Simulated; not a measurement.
# SnSe2 (P-3m1): notebook

One crystal, SnSe2, is run at these levels: PBE; tasks: single point.

Everything below comes from runs of the program. Logs are shortened: lines on timing, memory, paths and dates and some standing lists are left out, and cuts for length are marked.

## Step 1: The structure

The structure is trigonal, space group P-3m1 (No. 164). Conventional cell: a = 3.811 Å, b = 3.811 Å, c = 6.136 Å, α = 90.00°, β = 90.00°, γ = 120.00°. Around Sn (site symmetry -3m) lie 6 Se at 2.68 Å. Around Se (site symmetry 3m) lie 3 Sn at 2.68 Å.

## Step 2: Single point, PBE

input.yaml reads:

```yaml
crystal:
  lattice:
    - [3.811, 0.0, 0.0]
    - [-1.9055, 3.3004228138, 0.0]
    - [0.0, 0.0, 6.136]
  atoms:
    - { symbol: Sn, position: [0.0, 0.0, 0.0] }
    - { symbol: Se, position: [0.6666666667, 0.3333333333, 0.751] }
    - { symbol: Se, position: [0.3333333333, 0.6666666667, 0.249] }
hamiltonian:
  xc: pbe
  pseudopotentials: { kind: paw }
kpoints:
  mp_grid: { grid: [8, 8, 5] }
scf:
  occupations: { method: gaussian, width: 0.024 }
output:
  forces: true
  stress: true
  eigenvalues: true
```

Potentials or basis: built-in PAW.

Started as:

```sh
dft run input.yaml --threads 2 --pin off --max-ram 5632MiB --backend cpu --events-out ev --progress --plain --runs-dir out
```

The program printed:

```text
Warning: RAYON_NUM_THREADS=2 ignored (pool sized by the plan → 2); use --threads N
Engine: dft, x86_64-unknown-linux-gnu
Pseudopotentials: kind: paw
Pseudopotential: Sn, paw, valence charge 14, recommended cutoff 420 eV (normal), Sn.paw
Pseudopotential: Se, paw, valence charge 16, recommended cutoff 420 eV (normal), Se.paw
Functional definition: PBE
  parameter kappa = 0.804
  parameter beta = 0.06672455060314922
  exchange = pbe_x(kappa = kappa, mu = beta*pi^2/3)
  correlation = pbe_c(beta = beta)
Crystal: 3 atoms, lattice volume = 77.178 Å³
Basis set: ecut = 420 eV, 1485 PW (Γ), exchange–correlation on 54×54×90 points (8 copies of the dense FFT grid, shifted against one another)
Bands: 28, of which v1, the nominal top of the filled ones, is band 23 counted from 1 (22 counted from 0)
Symmetry: 12 space group operations
Space group: P-3m1 (ITA 164), of the structure as read, at distance tolerance 4.3e-5 Å
k-points: 40 of 320
Non-local potential: Sn, projectors of the file, l = 0: 2, l = 1: 2, l = 2: 2, l = 3: 2
Non-local potential: Se, projectors of the file, l = 0: 2, l = 1: 2, l = 2: 3, l = 3: 1
PAW form: soft (Blöchl's): semilocal exchange-correlation on the pseudo side does not see the compensation charge
PAW one-centre angular grid: Sn, 590 points (default); XC on 64 Gauss nodes
PAW one-centre angular grid: Se, 590 points (default); XC on 64 Gauss nodes
Initial density: superposition of atomic densities (neutral atoms: chi_scale 0, normalization atom), corrected by the library's trained network
Initial wavefunctions: pseudopotential atomic-orbital guess
Functional: x = pbe(κ = 0.804, μ = 0.2195149727645171), c = pbe(β = 0.06672455060314922)
SCF iter   1: F=—  HF=-16963.274136 eV  |F-HF|=—  |Δ(HF+E_count)|=         —  Δρ=1.53e-3  dr2=2.66e-3  ethr=1.77e-3  ⟨swp⟩=6.7  Hψ=5039  notcnv=0
preconditioner: auto → Resta (q_TF=auto, 2.503 Å⁻¹)  ε∞=2.8  [insulator: Δε(μ)=0.828 eV  Ē_g=16.241 eV  σ=0.024 eV  W_gap=1.00  n_scr=22 (ndim 8)  ℏωp=21.6 eV  f_vac=0.080  D(μ)=0.00/eV (n_scr^D=0)  ε∞_Penn≈2.8]
SCF iter   2: F=—  HF=-16963.272846 eV  |F-HF|=—  |Δ(HF+E_count)|=   1.29e-3  Δρ=7.10e-4  dr2=2.38e-4  ethr=5.77e-6  ⟨swp⟩=2.5  Hψ=2451  notcnv=0  defer=40
SCF iter   3: F=—  HF=-16963.272940 eV  |F-HF|=—  |Δ(HF+E_count)|=   9.43e-5  Δρ=3.35e-4  dr2=4.45e-5  ethr=5.17e-7  ⟨swp⟩=2.0  Hψ=2000  notcnv=0
automatic band count: iteration 3 solves 27 bands in place of 28: the levels show a gap, and the empty bands left out lie too high to hold charge; the band table lists the bands solved (type scf.n_extra_bands for more)
SCF iter   4: F=—  HF=-16963.272974 eV  |F-HF|=—  |Δ(HF+E_count)|=   3.39e-5  Δρ=9.99e-5  dr2=4.61e-6  ethr=9.68e-8  ⟨swp⟩=2.0  Hψ=1400  notcnv=0
SCF iter   5: F=—  HF=-16963.272979 eV  |F-HF|=—  |Δ(HF+E_count)|=   5.16e-6  Δρ=1.78e-5  dr2=2.49e-7  ethr=1.00e-8  ⟨swp⟩=2.0  Hψ=1400  notcnv=0
SCF iter   6: F=-16963.272980 eV  HF=-16963.272979 eV  |F-HF|=2.30e-8  |Δ(HF+E_count)|=   2.99e-7  Δρ=5.82e-6  dr2=3.37e-8  ethr=2.17e-10  ⟨swp⟩=5.5  Hψ=4594  notcnv=0
SCF 1 converged in 6 iterations: F = -16963.272980 eV  dr2 = 3.37e-8
SCF converged after 6 iterations
Free energy (F): -16963.272980 eV
Harris-Foulkes:  -16963.272979 eV  (|F-HF|=2.30e-8)
Internal energy: -16963.272980 eV  (E = F + TS)
E sigma→0 (E₀):  -16963.272980 eV
Fermi energy:    8.518479 eV
--- Per-component energies (eV) ---
  E_band       = -857.755993
  E_kinetic    = 426.732154
  E_local      = -6101.089951  (includes V_loc(G=0)·N_el)
  E_nonlocal   = -1222.490473
  E_hartree    = 3128.141231
  E_xc         = -590.530803
  E_vxc        = -292.288371  (∫ρ·V_xc dr)
  E_paw        = -7963.839294  (= ΣΔE_a)
  E_vpaw       = 75.102105  (= ΣTr[D̂ρ^β])
  E_aug_tail   = -0.001222  (compensation charges beyond the density's cutoff)
  E_ewald      = -4640.194622
  E_smearing   = -0.000000  (= −TS)
  E_closure    = 0.000000  (closes the sum)
  Σ components = -16963.272980   (vs F -16963.272980, Δ=0.00e0)
--- Forces (eV/Å), atoms counted from 1 ---
  atom   1  Sn    -0.00000000    -0.00000000     0.00000000
  atom   2  Se    -0.00000000    -0.00000000    -0.78743207
  atom   3  Se     0.00000000     0.00000000     0.78743207
  max |Σ_I F_I| component: 5.30e-31 eV/Å
--- Stress (GPa, compression-positive) ---
        5.040487      -0.000000      -0.000000
        0.000000       5.040487       0.000000
       -0.000000       0.000000       6.534832
  P = ⅓ Tr σ = 5.5386 GPa (55.386 kbar)
--- Band table (eV; the first three rows and the last of 40) ---
  k-point 0: bands = ["-38.6812", "-38.6812", "-38.6812", "-38.6812", "-38.6456", "-38.6456", "-38.6449", "-38.6449", "-38.6316", "-38.6314", "-13.1517", "-13.1517", "-13.1128", "-13.0983", "-13.0983", "-5.8859", "-4.1103", "2.0506", "7.4148", "7.4148", "7.7205", "7.7205", "8.1053", "9.2093", "11.0656", "12.7588", "12.7588"]
  k-point 1: bands = ["-38.6812", "-38.6812", "-38.6812", "-38.6812", "-38.6455", "-38.6455", "-38.6450", "-38.6450", "-38.6316", "-38.6314", "-13.1517", "-13.1517", "-13.1127", "-13.0983", "-13.0983", "-5.8336", "-4.2225", "2.3231", "7.2427", "7.3761", "7.3761", "7.7803", "7.7803", "9.8698", "11.0716", "12.6620", "12.6620"]
  k-point 2: bands = ["-38.6812", "-38.6812", "-38.6812", "-38.6812", "-38.6454", "-38.6454", "-38.6451", "-38.6451", "-38.6316", "-38.6315", "-13.1518", "-13.1518", "-13.1127", "-13.0983", "-13.0983", "-5.7341", "-4.4135", "2.8594", "6.2420", "7.3307", "7.3307", "7.8608", "7.8608", "10.4730", "11.0505", "12.5131", "12.5131"]
  k-point 39: bands = ["-38.6810", "-38.6809", "-38.6807", "-38.6807", "-38.6456", "-38.6454", "-38.6454", "-38.6452", "-38.6312", "-38.6312", "-13.1870", "-13.1587", "-13.1046", "-13.0883", "-13.0783", "-3.8787", "-3.6833", "0.7228", "3.7270", "4.0867", "4.7846", "7.4574", "7.7291", "10.3914", "12.9529", "13.1833", "14.4095"]
```

Run time: 5.1 s. Hardware: 2 threads of Intel Xeon at 2.50GHz (Skylake/Cascade Lake), shared host; peak memory 0.41 GiB.

Results:

```
Free energy            : -16963.2730 eV
Pressure               : 5.5 GPa
Largest force          : 0.787 eV/Å
Band gap on the k mesh : 0.81 eV, indirect (least direct gap 1.10 eV)
```

Forces in eV/Å, atoms in the order of the input:
```
Sn   0.000  0.000  0.000
Se   0.000  0.000 -0.787
Se   0.000  0.000  0.787
```

Levels at points of the mesh, in eV from the valence-band top:
```csv
k point,band 21,band 22,band 23,band 24,band 25,band 26
"(0.00, 0.00, 0.00)",-0.39,-0.39,-0.01,1.10,2.95,4.65
"(0.00, -0.50, 0.00)",-2.68,-1.20,-0.31,1.16,3.80,5.46
```

Caveat: odd divisions of the mesh miss points on the zone boundary, where band edges often lie, so the gap on the mesh can be too wide; spin-orbit coupling is left out, which moves the levels of the heavy elements; this functional lacks dispersion, which binds the layers, so the pressure and a relaxed spacing across them are unreliable.

## Step 3: Single point, PBE

Changes to input.yaml since step 2:

```diff
@@ -15,3 +15,3 @@
 scf:
-  occupations: { method: gaussian, width: 0.024 }
+  occupations: { method: gaussian, width: 0.025 }
 output:
@@ -20 +20,5 @@
   eigenvalues: true
+  write_density: true
+  write_potential: true
+  elf: true
+  volumetric_format: npy
```

Potentials or basis: built-in PAW.

Started as:

```sh
dft run input.yaml --threads 2 --pin off --max-ram 5632MiB --backend cpu --events-out ev --progress --plain --runs-dir out
```

The program printed:

```text
Warning: RAYON_NUM_THREADS=2 ignored (pool sized by the plan → 2); use --threads N
Engine: dft, x86_64-unknown-linux-gnu
Pseudopotentials: kind: paw
Pseudopotential: Sn, paw, valence charge 14, recommended cutoff 420 eV (normal), Sn.paw
Pseudopotential: Se, paw, valence charge 16, recommended cutoff 420 eV (normal), Se.paw
Functional definition: PBE
  parameter kappa = 0.804
[... 46 lines left out ...]
  Σ components = -16963.272980   (vs F -16963.272980, Δ=0.00e0)
--- Forces (eV/Å), atoms counted from 1 ---
  atom   1  Sn     0.00000000     0.00000000     0.00000000
  atom   2  Se    -0.00000000    -0.00000000    -0.78743170
  atom   3  Se     0.00000000     0.00000000     0.78743170
  max |Σ_I F_I| component: 1.11e-16 eV/Å
--- Stress (GPa, compression-positive) ---
        5.040489      -0.000000      -0.000000
       -0.000000       5.040489       0.000000
       -0.000000       0.000000       6.534833
  P = ⅓ Tr σ = 5.5386 GPa (55.386 kbar)
--- Band table (eV; the first three rows and the last of 40) ---
  k-point 0: bands = ["-38.6812", "-38.6812", "-38.6812", "-38.6812", "-38.6456", "-38.6456", "-38.6449", "-38.6449", "-38.6316", "-38.6314", "-13.1517", "-13.1517", "-13.1128", "-13.0983", "-13.0983", "-5.8859", "-4.1103", "2.0506", "7.4148", "7.4148", "7.7205", "7.7205", "8.1053", "9.2093", "11.0656", "12.7588", "12.7588", "16.2541"]
  k-point 1: bands = ["-38.6812", "-38.6812", "-38.6812", "-38.6812", "-38.6455", "-38.6455", "-38.6450", "-38.6450", "-38.6316", "-38.6314", "-13.1517", "-13.1517", "-13.1127", "-13.0983", "-13.0983", "-5.8336", "-4.2225", "2.3231", "7.2427", "7.3761", "7.3761", "7.7803", "7.7803", "9.8698", "11.0716", "12.6620", "12.6620", "16.4763"]
  k-point 2: bands = ["-38.6812", "-38.6812", "-38.6812", "-38.6812", "-38.6454", "-38.6454", "-38.6451", "-38.6451", "-38.6316", "-38.6315", "-13.1517", "-13.1517", "-13.1127", "-13.0983", "-13.0983", "-5.7341", "-4.4135", "2.8594", "6.2420", "7.3307", "7.3307", "7.8608", "7.8608", "10.4730", "11.0505", "12.5131", "12.5131", "16.3535"]
  k-point 39: bands = ["-38.6810", "-38.6809", "-38.6807", "-38.6807", "-38.6456", "-38.6454", "-38.6454", "-38.6452", "-38.6312", "-38.6312", "-13.1870", "-13.1587", "-13.1046", "-13.0883", "-13.0783", "-3.8787", "-3.6833", "0.7228", "3.7270", "4.0867", "4.7846", "7.4574", "7.7291", "10.3914", "12.9529", "13.1833", "14.4095", "15.5364"]
```

rho_z.tsv:

```text
# z_ang	rho[e/angstrom^3]
# format = dft-planar-average/11
# lattice	3.811000000	0.000000000	0.000000000
# lattice	-1.905500000	3.300422814	0.000000000
# lattice	0.000000000	0.000000000	6.136000000
# sites	3
# site	50	0.000000000	0.000000000	0.000000000
# site	34	1.905500000	1.100140938	4.608136000
# site	34	0.000000000	2.200281876	1.527864000
0.000000	1.075094e0
0.136356	1.005520e0
0.272711	8.332966e-1
0.409067	6.373102e-1
0.545422	4.841908e-1
0.681778	3.975177e-1
[... 37 lines left out ...]
5.863289	8.332966e-1
5.999644	1.005520e0
```

It took 6.5 s on 2 threads of Intel Xeon at 2.50GHz (Skylake/Cascade Lake), shared host; peak memory 0.42 GiB.

What came out:

```
Free energy            : -16963.2730 eV
Pressure               : 5.5 GPa
Largest force          : 0.787 eV/Å
Band gap on the k mesh : 0.81 eV, indirect (least direct gap 1.10 eV)
```

Forces in eV/Å, atoms in the order of the input:
```
Sn   0.000  0.000  0.000
Se   0.000  0.000 -0.787
Se   0.000  0.000  0.787
```

Stress tensor (GPa, compression positive):
```
5.04 0.00 0.00
0.00 5.04 0.00
0.00 0.00 6.53
```

Caveat: odd divisions of the mesh miss points on the zone boundary, where band edges often lie, so the gap on the mesh can be too wide; spin-orbit coupling is left out, which moves the levels of the heavy elements; this functional lacks dispersion, which binds the layers, so the pressure and a relaxed spacing across them are unreliable.

[end of part 1 of 2]
